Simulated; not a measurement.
The system is LuAs.

```xyz
2
Lattice="0.0000 2.8382 2.8382 2.8382 0.0000 2.8382 2.8382 2.8382 0.0000" Properties=species:S:1:pos:R:3 pbc="T T T"
Lu    2.8382    2.8382    2.8382
As    0.0000    0.0000    0.0000
```

The cell is a database's computed one.

Base run:

| Property | Result |
| --- | --- |
| Program | unnamed code |
| Functional | r2SCAN |
| Potentials or basis | built-in PAW |
| Cutoff | 500 eV (not typed: the program's choice for these potentials) |
| k mesh | 8 × 8 × 8 |
| Occupations | fermi-dirac, width 0.05 eV |
| Spin | no spin polarisation |

Its results: band gap on the k mesh none (metal or under the smearing width); pressure 0.0 GPa.

Question: The run is repeated on the same cell with these changes: functional from r2SCAN to RPBE; cutoff from 500 eV (not typed: the program's choice for these potentials) to 420 eV (not typed: the program's choice for these potentials). What comes out?

Answer: Band gap on the k mesh none (metal or under the smearing width); pressure 3.3 GPa.

Caveats: spin-orbit coupling is left out, which moves the levels of the heavy elements; the PAW data sets come from PBE, with cores solved anew for the run's functional, which leaves a small shift of forces and pressure.

Wall-clock times with 2 atoms in the input: RPBE band structure, 3 s; r2SCAN band structure, 7.5 s. They ran on 2 threads of Arm Neoverse V1. Launch command: `dft run input.yaml --threads 2 --pin off --max-ram 5632MiB --backend cpu --events-out ev --progress --plain --runs-dir out`. This isn't a like-for-like benchmark. The hosts were shared, and the program was a development build.
